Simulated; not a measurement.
# TiCo2: starts and ends of a spin-polarised SCF

Is TiCo2 magnetic at this level, in which order, and do all starts find it? Single-point runs from several starts follow. System: TiCo2, its deposited structure (space group Fd-3m); the cell holds 6 atoms. Source: COD entry 1525441.

Method: DFT PBE, PAW, plane waves, scalar-relativistic.

## 1. The starting structure

It takes space group Fd-3m (No. 227, cubic). Conventional cell: a = 6.704 Å, b = 6.704 Å, c = 6.704 Å, α = 90.00°, β = 90.00°, γ = 90.00°. Co (site symmetry -3m) has 6 Co at 2.37 Å as nearest neighbours. Ti (site symmetry -43m) is surrounded by 12 Co at 2.78 Å and 4 Ti at 2.90 Å.

As a file:

```
CELL_PARAMETERS angstrom
0.00000 3.35200 3.35200
3.35200 0.00000 3.35200
3.35200 3.35200 0.00000
ATOMIC_POSITIONS crystal
Co 0.12500 0.12500 0.12500
Co 0.62500 0.12500 0.12500
Co 0.12500 0.12500 0.62500
Co 0.12500 0.62500 0.12500
Ti 0.50000 0.50000 0.50000
Ti 0.75000 0.75000 0.75000
```

Atoms are counted from 1 in the order of input.yaml (Ti6 and so on).

The first starts: parallel moments, plain SCF; opposed moments +---++, plain SCF; no spin polarisation; spin on, no moments given (the program may seed its own), plain SCF; opposed moments ++++--, plain SCF. Further starts follow from what these give.

A plain SCF has the search for lower states switched off and ends at the first converged state. Ends within 0.2 meV/atom and 0.1 μB count as one state.

The total moment includes the space between the atomic spheres.

## 2. Parallel moments, plain SCF

The input, input.yaml:

```yaml
crystal:
  lattice:
    - [0.0, 3.352, 3.352]
    - [3.352, 0.0, 3.352]
    - [3.352, 3.352, 0.0]
  atoms:
    - { symbol: Co, position: [0.125, 0.125, 0.125], spin: 3.0 }
    - { symbol: Co, position: [0.625, 0.125, 0.125], spin: 3.0 }
    - { symbol: Co, position: [0.125, 0.125, 0.625], spin: 3.0 }
    - { symbol: Co, position: [0.125, 0.625, 0.125], spin: 3.0 }
    - { symbol: Ti, position: [0.5, 0.5, 0.5], spin: 1.0 }
    - { symbol: Ti, position: [0.75, 0.75, 0.75], spin: 1.0 }
magnetization:
  spin_polarized: true
hamiltonian:
  xc: pbe
  pseudopotentials: { kind: paw }
basis:
  ecutwfc: 420
kpoints:
  mp_grid: { grid: [6, 6, 6] }
scf:
  occupations: { method: fermi_dirac, width: 0.1 }
  lower_state_search: "off"
output:
  forces: true
  stress: true
```

Log:

```text
Engine: dft, aarch64-unknown-linux-gnu
Pseudopotentials: kind: paw
Pseudopotential: Co, paw, valence charge 17, recommended cutoff 420 eV (normal), Co.paw
Pseudopotential: Ti, paw, valence charge 12, recommended cutoff 420 eV (normal), Ti.paw
Functional definition: PBE
  parameter kappa = 0.804
  parameter beta = 0.06672455060314922
  exchange = pbe_x(kappa = kappa, mu = beta*pi^2/3)
  correlation = pbe_c(beta = beta)
Crystal: 6 atoms, lattice volume = 75.326 Å³
Basis set: ecut = 420 eV, 1459 PW (Γ), exchange–correlation on 64×64×64 points (8 copies of the dense FFT grid, shifted against one another)
Bands: 64, of which v1, the nominal top of the filled ones, is band 46 counted from 1 (45 counted from 0)
Symmetry: 48 space group operations
Space group: Fd-3m (ITA 227), of the structure as read, at distance tolerance 4.2e-5 Å
Magnetic group: BNS 227.128 (UNI 1630), of the structure as read, at distance tolerance 4.2e-5 Å
k-points: 16 of 216
Non-local potential: Co, projectors of the file, l = 0: 3, l = 1: 2, l = 2: 3, l = 3: 1
Non-local potential: Ti, projectors of the file, l = 0: 3, l = 1: 2, l = 2: 3, l = 3: 1
PAW form: soft (Blöchl's): semilocal exchange-correlation on the pseudo side does not see the compensation charge
PAW one-centre angular grid: Co, 590 points (default); XC on 64 Gauss nodes
PAW one-centre angular grid: Ti, 590 points (default); XC on 64 Gauss nodes
Initial density: superposition of atomic densities (chi_scale 0.1, normalization cell)
Starting moments: Σ|m| = 14 μB on 6 of 6 sites
Initial wavefunctions: pseudopotential atomic-orbital guess
Functional: x = pbe(κ = 0.804, μ = 0.2195149727645171), c = pbe(β = 0.06672455060314922)
SCF iter   1: F=—  HF=-25505.500323 eV  |F-HF|=—  |Δ(HF+E_count)|=         —  Δρ=1.81e-1 (↑1.49e-1 ↓1.81e-1)  dr2=2.20e1  dr2_m=1.64e1  M=5.043 μB ∫|m|=5.516 μB  β_m=0.30  ethr=3.10e-3  ⟨swp⟩=5.5  Hψ=6012  notcnv=0  defer=24
preconditioner: auto → Kerker (q_TF=auto, 2.821 Å⁻¹)  [metal: Δε(μ)=0.009 eV  Ē_g=7.355 eV  σ=0.100 eV  W_gap=0.02  n_scr=26 (ndim 8)  ℏωp=28.4 eV  f_vac=0.000  D(μ)=7.45/eV (n_scr^D=112)]
spin=Collinear: Kerker preconditioning applied to the charge; magnetization (m = ρ↑ − ρ↓) channel mixes plain (no charge-response kernel on spin).
SCF iter   2: F=—  HF=-25505.180926 eV  |F-HF|=—  |Δ(HF+E_count)|=   3.19e-1  Δρ=1.24e-1 (↑1.24e-1 ↓4.34e-2)  dr2=5.04e0  dr2_m=3.83e0  M=6.616 μB ∫|m|=6.895 μB  β_m=0.30  ethr=3.10e-3  ⟨swp⟩=2.6  Hψ=3531  notcnv=0  defer=148
SCF iter   3: F=—  HF=-25505.331740 eV  |F-HF|=—  |Δ(HF+E_count)|=   1.51e-1  Δρ=1.07e-1 (↑8.48e-2 ↓1.07e-1)  dr2=6.06e0  dr2_m=5.76e0  M=4.639 μB ∫|m|=5.600 μB  β_m=0.30  ethr=3.10e-3  ⟨swp⟩=2.2  Hψ=3137  notcnv=0  defer=120
SCF iter   4: F=—  HF=-25505.468392 eV  |F-HF|=—  |Δ(HF+E_count)|=   1.37e-1  Δρ=5.96e-2 (↑5.96e-2 ↓3.88e-2)  dr2=4.59e0  dr2_m=8.12e-1  M=6.041 μB ∫|m|=6.550 μB  β_m=0.30  ethr=3.10e-3  ⟨swp⟩=2.3  Hψ=2769  notcnv=0  defer=111
SCF iter   5: F=—  HF=-25506.430594 eV  |F-HF|=—  |Δ(HF+E_count)|=   9.62e-1  Δρ=1.30e-1 (↑5.95e-2 ↓1.30e-1)  dr2=1.64e1  dr2_m=4.36e0  M=3.538 μB ∫|m|=4.928 μB  β_m=0.30  ethr=3.10e-3  ⟨swp⟩=2.7  Hψ=3555  notcnv=0  defer=104
SCF iter   6: F=—  HF=-25505.624092 eV  |F-HF|=—  |Δ(HF+E_count)|=   8.07e-1  Δρ=3.72e-2 (↑3.72e-2 ↓3.47e-2)  dr2=3.21e-2  dr2_m=8.87e-1  M=4.294 μB ∫|m|=5.629 μB  β_m=0.30  ethr=3.10e-3  ⟨swp⟩=2.1  Hψ=2662  notcnv=0  defer=142
SCF iter   7: F=—  HF=-25505.699111 eV  |F-HF|=—  |Δ(HF+E_count)|=   7.50e-2  Δρ=3.47e-2 (↑2.86e-2 ↓3.47e-2)  dr2=7.55e-2  dr2_m=6.83e-1  M=3.985 μB ∫|m|=5.541 μB  β_m=0.30  ethr=3.49e-5  ⟨swp⟩=2.4  Hψ=3359  notcnv=0  defer=138
SCF iter   8: F=—  HF=-25505.762412 eV  |F-HF|=—  |Δ(HF+E_count)|=   6.33e-2  Δρ=2.96e-2 (↑2.96e-2 ↓1.81e-2)  dr2=2.63e-1  dr2_m=3.58e-1  M=3.947 μB ∫|m|=5.609 μB  β_m=0.30  ethr=3.49e-5  ⟨swp⟩=2.0  Hψ=3040  notcnv=0  defer=138
SCF iter   9: F=—  HF=-25505.791599 eV  |F-HF|=—  |Δ(HF+E_count)|=   2.92e-2  Δρ=2.53e-2 (↑2.27e-2 ↓2.53e-2)  dr2=3.83e-2  dr2_m=3.93e-1  M=3.586 μB ∫|m|=5.431 μB  β_m=0.30  ethr=3.49e-5  ⟨swp⟩=2.0  Hψ=2647  notcnv=0  defer=138
SCF iter  10: F=—  HF=-25505.821280 eV  |F-HF|=—  |Δ(HF+E_count)|=   2.97e-2  Δρ=2.05e-2 (↑1.98e-2 ↓2.05e-2)  dr2=4.95e-3  dr2_m=2.80e-1  M=3.436 μB ∫|m|=5.381 μB  β_m=0.30  ethr=3.49e-5  ⟨swp⟩=1.2  Hψ=2044  notcnv=0  defer=127
SCF iter  11: F=—  HF=-25505.849839 eV  |F-HF|=—  |Δ(HF+E_count)|=   2.86e-2  Δρ=1.97e-2 (↑1.97e-2 ↓1.24e-2)  dr2=1.50e-1  dr2_m=1.61e-1  M=3.382 μB ∫|m|=5.403 μB  β_m=0.30  ethr=5.38e-6  ⟨swp⟩=2.0  Hψ=2698  notcnv=0  defer=127
SCF iter  12: F=—  HF=-25505.859130 eV  |F-HF|=—  |Δ(HF+E_count)|=   9.29e-3  Δρ=1.75e-2 (↑1.48e-2 ↓1.75e-2)  dr2=1.52e-2  dr2_m=1.79e-1  M=3.162 μB ∫|m|=5.253 μB  β_m=0.30  ethr=5.38e-6  ⟨swp⟩=2.2  Hψ=2864  notcnv=0  defer=110
Mixer restart at iter 12: flushing history
spin-set hold released at iteration 12 (site moments contracting): the magnetisation degrees of freedom join the quasi-Newton model from the next iteration; the mixer history was flushed
SCF iter  13: F=—  HF=-25505.872296 eV  |F-HF|=—  |Δ(HF+E_count)|=   1.32e-2  Δρ=1.51e-2 (↑1.51e-2 ↓1.15e-2)  dr2=1.20e-2  dr2_m=1.22e-1  M=3.086 μB ∫|m|=5.225 μB  β_m=0.65  ethr=5.38e-6  ⟨swp⟩=2.4  Hψ=2646  notcnv=0  defer=91
SCF iter  14: F=—  HF=-25505.925257 eV  |F-HF|=—  |Δ(HF+E_count)|=   5.30e-2  Δρ=2.87e-2 (↑7.41e-3 ↓2.87e-2)  dr2=7.46e-1  dr2_m=1.38e-1  M=2.712 μB ∫|m|=4.902 μB  β_m=0.24  ethr=5.38e-6  ⟨swp⟩=2.2  Hψ=3981  notcnv=0  defer=89  recentre
SCF iter  15: F=—  HF=-25505.893372 eV  |F-HF|=—  |Δ(HF+E_count)|=   3.19e-2  Δρ=1.05e-2 (↑1.05e-2 ↓9.30e-3)  dr2=6.95e-4  dr2_m=6.76e-2  M=2.835 μB ∫|m|=5.021 μB  β_m=0.50  ethr=5.38e-6  ⟨swp⟩=2.1  Hψ=4078  notcnv=0  defer=83
SCF iter  16: F=—  HF=-25505.915111 eV  |F-HF|=—  |Δ(HF+E_count)|=   2.17e-2  Δρ=3.19e-3 (↑2.79e-3 ↓3.19e-3)  dr2=9.52e-4  dr2_m=5.92e-3  M=2.378 μB ∫|m|=4.586 μB  β_m=0.62  ethr=7.55e-7  ⟨swp⟩=2.9  Hψ=4029  notcnv=0  defer=83
SCF iter  17: F=—  HF=-25505.917264 eV  |F-HF|=—  |Δ(HF+E_count)|=   2.15e-3  Δρ=1.87e-3 (↑1.87e-3 ↓1.04e-3)  dr2=9.73e-4  dr2_m=1.29e-3  M=2.227 μB ∫|m|=4.358 μB  β_m=0.81  ethr=7.55e-7  ⟨swp⟩=2.0  Hψ=3484  notcnv=0  defer=83
SCF iter  18: F=—  HF=-25505.918948 eV  |F-HF|=—  |Δ(HF+E_count)|=   1.68e-3  Δρ=1.58e-3 (↑3.82e-4 ↓1.58e-3)  dr2=1.86e-3  dr2_m=4.07e-4  M=2.161 μB ∫|m|=4.110 μB  β_m=0.90  ethr=7.55e-7  ⟨swp⟩=2.0  Hψ=3083  notcnv=0  defer=83
SCF iter  19: F=—  HF=-25505.919305 eV  |F-HF|=—  |Δ(HF+E_count)|=   3.57e-4  Δρ=7.46e-4 (↑1.43e-4 ↓7.46e-4)  dr2=3.52e-4  dr2_m=1.09e-4  M=2.139 μB ∫|m|=3.994 μB  β_m=0.95  ethr=7.55e-7  ⟨swp⟩=2.0  Hψ=2591  notcnv=0  defer=83
SCF iter  20: F=—  HF=-25505.919433 eV  |F-HF|=—  |Δ(HF+E_count)|=   1.28e-4  Δρ=1.11e-4 (↑1.11e-4 ↓7.46e-5)  dr2=1.00e-5  dr2_m=3.91e-6  M=2.121 μB ∫|m|=3.904 μB  β_m=0.98  ethr=3.82e-7  ⟨swp⟩=2.0  Hψ=2654  notcnv=0  defer=83
SCF iter  21: F=—  HF=-25505.919462 eV  |F-HF|=—  |Δ(HF+E_count)|=   2.86e-5  Δρ=1.26e-4 (↑9.78e-5 ↓1.26e-4)  dr2=3.60e-5  dr2_m=4.25e-7  M=2.115 μB ∫|m|=3.877 μB  β_m=0.98  ethr=1.09e-8  ⟨swp⟩=2.1  Hψ=3146  notcnv=0  defer=83
SCF iter  22: F=—  HF=-25505.919461 eV  |F-HF|=—  |Δ(HF+E_count)|=   1.15e-6  Δρ=3.93e-5 (↑1.85e-5 ↓3.93e-5)  dr2=1.94e-6  dr2_m=1.49e-7  M=2.114 μB ∫|m|=3.875 μB  β_m=0.91  ethr=1.09e-8  ⟨swp⟩=1.4  Hψ=2007  notcnv=0  defer=83
SCF iter  23: F=—  HF=-25505.919461 eV  |F-HF|=—  |Δ(HF+E_count)|=   2.05e-7  Δρ=2.65e-5 (↑2.02e-5 ↓2.65e-5)  dr2=1.65e-6  dr2_m=1.35e-8  M=2.114 μB ∫|m|=3.872 μB  β_m=0.78  ethr=2.11e-9  ⟨swp⟩=2.0  Hψ=2347  notcnv=0  defer=83
SCF iter  24: F=-25505.919461 eV  HF=-25505.919461 eV  |F-HF|=1.66e-8  |Δ(HF+E_count)|=   4.80e-8  Δρ=3.76e-6 (↑3.76e-6 ↓2.18e-6)  dr2=1.92e-8  dr2_m=2.65e-9  M=2.115 μB ∫|m|=3.872 μB  ethr=1.09e-10  ⟨swp⟩=2.6  Hψ=5849  notcnv=0
SCF 1 converged in 24 iterations: F = -25505.919461 eV  dr2 = 1.92e-8
SCF converged after 24 iterations
Magnetization: 2.1146 μB (47.0573 up, 44.9427 down)
Absolute magnetization: 3.8722 μB (∫|ρ↑−ρ↓|, with the PAW one-centre terms)
Spin contamination: 0.3164 ħ² per cell (⟨S²⟩ above its minimum at these occupations)
Per-site moments (μB) at R_I (Å): [(0.7443756873548979, 0.9777165463466391), (0.7443756873548972, 0.9777165463466391), (0.7443756873548976, 0.9777165463466391), (0.7443756873548977, 0.9777165463466391), (-0.3037287906117578, 1.1464742744061027), (-0.303728790611758, 1.1464742744061027)]
Free energy (F): -25505.919461 eV
Harris-Foulkes:  -25505.919461 eV  (|F-HF|=1.66e-8)
Internal energy: -25505.636307 eV  (E = F + TS)
E sigma→0 (E₀):  -25505.777884 eV
Entropy (-TS):   -0.283154 eV (-47.192 meV/atom)
Fermi energy:    17.033210 eV
--- Per-component energies (eV) ---
  E_band       = -1324.294437
  E_kinetic    = 2367.362203
  E_local      = -14361.003083  (includes V_loc(G=0)·N_el)
  E_nonlocal   = 1819.777681
  E_hartree    = 6104.016754
  E_xc         = -834.812538
  E_vxc        = -1069.803963  (∫ρ·V_xc dr)
  E_paw        = -8150.089788  (= ΣΔE_a)
  E_vpaw       = -2288.648080  (= ΣTr[D̂ρ^β])
  E_aug_tail   = 0.000543  (compensation charges beyond the density's cutoff)
  E_ewald      = -12450.888079
  E_smearing   = -0.283154  (= −TS)
  E_closure    = -0.000000  (closes the sum)
  Σ components = -25505.919461   (vs F -25505.919461, Δ=0.00e0)
--- Forces (eV/Å), atoms counted from 1 ---
  atom   1  Co     0.00000000    -0.00000000    -0.00000000
  atom   2  Co     0.00000000     0.00000000     0.00000000
  atom   3  Co     0.00000000    -0.00000000     0.00000000
  atom   4  Co     0.00000000    -0.00000000    -0.00000000
  atom   5  Ti    -0.00000000    -0.00000000    -0.00000000
  atom   6  Ti    -0.00000000    -0.00000000     0.00000000
  max |Σ_I F_I| component: 2.78e-17 eV/Å
--- Stress (GPa, compression-positive) ---
       -3.465631      -0.000000       0.000000
        0.000000      -3.465631       0.000000
       -0.000000       0.000000      -3.465631
  P = ⅓ Tr σ = -3.4656 GPa (-34.656 kbar)
```

Run time: 11 s. Hardware: 2 threads of an Arm CPU, shared host; peak memory 0.45 GiB.

Result: ferrimagnetic (magnetic neighbours of Co1 with a moment over 0.3 of its own that point the other way: 0 of 6 at 2.37 Å, 6 of 6 at 2.78 Å), site moments Co1 0.74, Co2 0.74, Co3 0.74, Co4 0.74, Ti5 -0.30, Ti6 -0.30 μB, total 2.11 μB per cell, no gap on the k-mesh.

## 3. Opposed moments +---++, plain SCF

Edit input.yaml of step 2 so:

```diff
@@ -7,5 +7,5 @@
     - { symbol: Co, position: [0.125, 0.125, 0.125], spin: 3.0 }
-    - { symbol: Co, position: [0.625, 0.125, 0.125], spin: 3.0 }
-    - { symbol: Co, position: [0.125, 0.125, 0.625], spin: 3.0 }
-    - { symbol: Co, position: [0.125, 0.625, 0.125], spin: 3.0 }
+    - { symbol: Co, position: [0.625, 0.125, 0.125], spin: -3.0 }
+    - { symbol: Co, position: [0.125, 0.125, 0.625], spin: -3.0 }
+    - { symbol: Co, position: [0.125, 0.625, 0.125], spin: -3.0 }
     - { symbol: Ti, position: [0.5, 0.5, 0.5], spin: 1.0 }
```

Log, shortened:

```text
[... 12 lines as in an earlier run ...]
Symmetry: 12 space group operations
Space group: R-3m (ITA 166), of the structure as read, at distance tolerance 4.2e-5 Å
Magnetic group: BNS 166.97 (UNI 1327), of the structure as read, at distance tolerance 4.2e-5 Å
k-points: 32 of 216
[... 6 lines as in an earlier run ...]
Starting moments: Σ|m| = 14 μB on 6 of 6 sites
[... 2 lines as in an earlier run ...]
SCF iter   1: F=—  HF=-25505.804561 eV  |F-HF|=—  |Δ(HF+E_count)|=         —  Δρ=1.68e-1 (↑1.68e-1 ↓1.65e-1)  dr2=2.38e1  dr2_m=1.62e1  M=-2.661 μB ∫|m|=6.080 μB  β_m=0.30  ethr=3.10e-3  ⟨swp⟩=4.7  Hψ=12179  notcnv=0  defer=104
[...]
[... 1 line as in an earlier run ...]
[...]
spin-set hold released at iteration 9 (site moments contracting): the magnetisation degrees of freedom join the quasi-Newton model from the next iteration; the mixer history was flushed
[...]
SCF converged after 31 iterations
an eigenvalue changed by more than its tolerance at an iteration that met the thresholds in force, so the SCF went on 2 times, its first undamped step at iteration 28: the last check found none over its tolerance
Magnetization: -2.1149 μB (44.9425 up, 47.0575 down)
Absolute magnetization: 3.8730 μB (∫|ρ↑−ρ↓|, with the PAW one-centre terms)
Spin contamination: 0.3165 ħ² per cell (⟨S²⟩ above its minimum at these occupations)
Per-site moments (μB) at R_I (Å): [(-0.7445332942165785, 0.9777165463466391), (-0.7445236799052909, 0.9777165463466391), (-0.7445236799052908, 0.9777165463466391), (-0.7445236799052902, 0.9777165463466391), (0.3038164790159937, 1.1464742744061027), (0.30381647901599357, 1.1464742744061027)]
Free energy (F): -25505.919461 eV
[...]
E sigma→0 (E₀):  -25505.777888 eV
Entropy (-TS):   -0.283146 eV (-47.191 meV/atom)
Fermi energy:    17.033253 eV
[... 28 lines left out: energy terms, forces, stress ...]
```

It took 30 s on 2 threads of an Arm CPU, shared host; peak memory 0.54 GiB.

The run ends in the same state as step 2 (ferrimagnetic); it took 31 iterations.

## 4. No spin polarisation

The input, input.yaml:

```yaml
crystal:
  lattice:
    - [0.0, 3.352, 3.352]
    - [3.352, 0.0, 3.352]
    - [3.352, 3.352, 0.0]
  atoms:
    - { symbol: Co, position: [0.125, 0.125, 0.125] }
    - { symbol: Co, position: [0.625, 0.125, 0.125] }
    - { symbol: Co, position: [0.125, 0.125, 0.625] }
    - { symbol: Co, position: [0.125, 0.625, 0.125] }
    - { symbol: Ti, position: [0.5, 0.5, 0.5] }
    - { symbol: Ti, position: [0.75, 0.75, 0.75] }
hamiltonian:
  xc: pbe
  pseudopotentials: { kind: paw }
basis:
  ecutwfc: 420
kpoints:
  mp_grid: { grid: [6, 6, 6] }
scf:
  occupations: { method: fermi_dirac, width: 0.1 }
  lower_state_search: "off"
output:
  forces: true
  stress: true
```

Log, shortened:

```text
[... 11 lines as in an earlier run ...]
Bands: 56, of which v1, the nominal top of the filled ones, is band 46 counted from 1 (45 counted from 0)
[... 8 lines as in an earlier run ...]
[...]
[... 2 lines as in an earlier run ...]
SCF iter   1: F=—  HF=-25505.900044 eV  |F-HF|=—  |Δ(HF+E_count)|=         —  Δρ=2.05e-3  dr2=9.72e-4  ethr=1.77e-3  ⟨swp⟩=3.6  Hψ=2546  notcnv=0
[...]
SCF iter   7: F=-25505.902424 eV  HF=-25505.902424 eV  |F-HF|=2.93e-8  |Δ(HF+E_count)|=   1.53e-8  Δρ=1.07e-5  dr2=4.93e-8  ethr=6.20e-11  ⟨swp⟩=4.0  Hψ=2768  notcnv=0
[...]
SCF converged after 7 iterations
Free energy (F): -25505.902424 eV
[...]
E sigma→0 (E₀):  -25505.755441 eV
Entropy (-TS):   -0.293965 eV (-48.994 meV/atom)
Fermi energy:    16.990523 eV
[...]
--- Forces (eV/Å), atoms counted from 1 ---
  atom   1  Co     0.00000000    -0.00000000     0.00000000
  atom   2  Co     0.00000000    -0.00000000     0.00000000
  atom   3  Co     0.00000000    -0.00000000    -0.00000000
  atom   4  Co     0.00000000    -0.00000000     0.00000000
  atom   5  Ti    -0.00000000     0.00000000    -0.00000000
  atom   6  Ti    -0.00000000     0.00000000     0.00000000
[...]
--- Stress (GPa, compression-positive) ---
       -5.381615       0.000000      -0.000000
        0.000000      -5.381615      -0.000000
        0.000000      -0.000000      -5.381615
  P = ⅓ Tr σ = -5.3816 GPa (-53.816 kbar)
```

Run time: 2.1 s. Hardware: 2 threads of an Arm CPU, shared host; peak memory 0.39 GiB.

Result: non-magnetic (no spin polarisation), no gap on the k-mesh. Against step 2, the lowest until now, it is 2.8 meV/atom higher.

## 5. Spin on, no moments given (the program may seed its own), plain SCF

Edit input.yaml of step 4 so:

```diff
@@ -25 +25,3 @@
   stress: true
+magnetization:
+  spin_polarized: true
```

Log, shortened:

```text
band count auto-derived: 60 (N_el = 92.0; filled up to band 46; 56 by the electrons, moments and atoms)
[... 11 lines as in an earlier run ...]
Bands: 60, of which v1, the nominal top of the filled ones, is band 46 counted from 1 (45 counted from 0)
[... 8 lines as in an earlier run ...]
[...]
[... 2 lines as in an earlier run ...]
SCF iter   1: F=—  HF=-25507.047477 eV  |F-HF|=—  |Δ(HF+E_count)|=         —  Δρ=3.47e-2 (↑3.47e-2 ↓3.47e-2)  dr2=4.96e0  dr2_m=0.00e0  M=0.000 μB ∫|m|=0.000 μB  β_m=0.30  ethr=3.10e-3  ⟨swp⟩=4.1  Hψ=2799  notcnv=0
[...]
[... 1 line as in an earlier run ...]
[...]
SCF iter  22: F=-25505.919461 eV  HF=-25505.919461 eV  |F-HF|=3.59e-8  |Δ(HF+E_count)|=   7.68e-8  Δρ=5.59e-6 (↑3.98e-6 ↓5.59e-6)  dr2=3.66e-8  dr2_m=1.64e-9  M=2.115 μB ∫|m|=3.873 μB  ethr=1.09e-10  ⟨swp⟩=3.0  Hψ=6405  notcnv=0
[...]
SCF converged after 22 iterations
Magnetization: 2.1149 μB (47.0574 up, 44.9426 down)
Absolute magnetization: 3.8730 μB (∫|ρ↑−ρ↓|, with the PAW one-centre terms)
Spin contamination: 0.3165 ħ² per cell (⟨S²⟩ above its minimum at these occupations)
Per-site moments (μB) at R_I (Å): [(0.7445149836407216, 0.9777165463466391), (0.7445149836407206, 0.9777165463466391), (0.7445149836407213, 0.9777165463466391), (0.7445149836407216, 0.9777165463466391), (-0.30382358486001587, 1.1464742744061027), (-0.30382358486001604, 1.1464742744061027)]
Free energy (F): -25505.919461 eV
[...]
E sigma→0 (E₀):  -25505.777887 eV
Entropy (-TS):   -0.283148 eV (-47.191 meV/atom)
Fermi energy:    17.033281 eV
[... 28 lines left out: energy terms, forces, stress ...]
```

Run time: 8.6 s. Hardware: 2 threads of an Arm CPU, shared host; peak memory 0.43 GiB.

This is the state of step 2 again (ferrimagnetic), after 22 iterations.

## 6. Opposed moments ++++--, plain SCF

The input, input.yaml:

```yaml
crystal:
  lattice:
    - [0.0, 3.352, 3.352]
    - [3.352, 0.0, 3.352]
    - [3.352, 3.352, 0.0]
  atoms:
    - { symbol: Co, position: [0.125, 0.125, 0.125], spin: 3.0 }
    - { symbol: Co, position: [0.625, 0.125, 0.125], spin: 3.0 }
    - { symbol: Co, position: [0.125, 0.125, 0.625], spin: 3.0 }
    - { symbol: Co, position: [0.125, 0.625, 0.125], spin: 3.0 }
    - { symbol: Ti, position: [0.5, 0.5, 0.5], spin: -1.0 }
    - { symbol: Ti, position: [0.75, 0.75, 0.75], spin: -1.0 }
magnetization:
  spin_polarized: true
hamiltonian:
  xc: pbe
  pseudopotentials: { kind: paw }
basis:
  ecutwfc: 420
kpoints:
  mp_grid: { grid: [6, 6, 6] }
scf:
  occupations: { method: fermi_dirac, width: 0.1 }
  lower_state_search: "off"
output:
  forces: true
  stress: true
```

Log, shortened:

```text
[... 22 lines as in an earlier run ...]
Starting moments: Σ|m| = 14 μB on 6 of 6 sites
[... 2 lines as in an earlier run ...]
SCF iter   1: F=—  HF=-25506.050700 eV  |F-HF|=—  |Δ(HF+E_count)|=         —  Δρ=1.90e-1 (↑1.15e-1 ↓1.90e-1)  dr2=2.05e1  dr2_m=1.47e1  M=4.184 μB ∫|m|=6.522 μB  β_m=0.30  ethr=3.10e-3  ⟨swp⟩=5.0  Hψ=5988  notcnv=0  defer=37
[...]
[... 1 line as in an earlier run ...]
[...]
spin-set hold released at iteration 12 (site moments contracting): the magnetisation degrees of freedom join the quasi-Newton model from the next iteration; the mixer history was flushed
[...]
SCF iter  24: F=-25505.919461 eV  HF=-25505.919461 eV  |F-HF|=6.45e-9  |Δ(HF+E_count)|=  8.55e-10  Δρ=2.84e-6 (↑2.84e-6 ↓8.94e-7)  dr2=7.97e-9  dr2_m=1.25e-9  M=2.115 μB ∫|m|=3.873 μB  ethr=1.09e-10  ⟨swp⟩=2.2  Hψ=6169  notcnv=0
[...]
SCF converged after 24 iterations
Magnetization: 2.1152 μB (47.0576 up, 44.9424 down)
Absolute magnetization: 3.8734 μB (∫|ρ↑−ρ↓|, with the PAW one-centre terms)
Spin contamination: 0.3165 ħ² per cell (⟨S²⟩ above its minimum at these occupations)
Per-site moments (μB) at R_I (Å): [(0.7445967574786035, 0.9777165463466391), (0.7445967574786033, 0.9777165463466391), (0.7445967574786033, 0.9777165463466391), (0.7445967574786039, 0.9777165463466391), (-0.303841328025645, 1.1464742744061027), (-0.30384132802564545, 1.1464742744061027)]
Free energy (F): -25505.919461 eV
[...]
E sigma→0 (E₀):  -25505.777890 eV
Entropy (-TS):   -0.283142 eV (-47.190 meV/atom)
Fermi energy:    17.033260 eV
[... 28 lines left out: energy terms, forces, stress ...]
```

It took 11 s on 2 threads of an Arm CPU, shared host; peak memory 0.44 GiB.

Nothing new: the 24 iterations lead to the state found in step 2 (ferrimagnetic).

(Continued in part 2 of 2.)
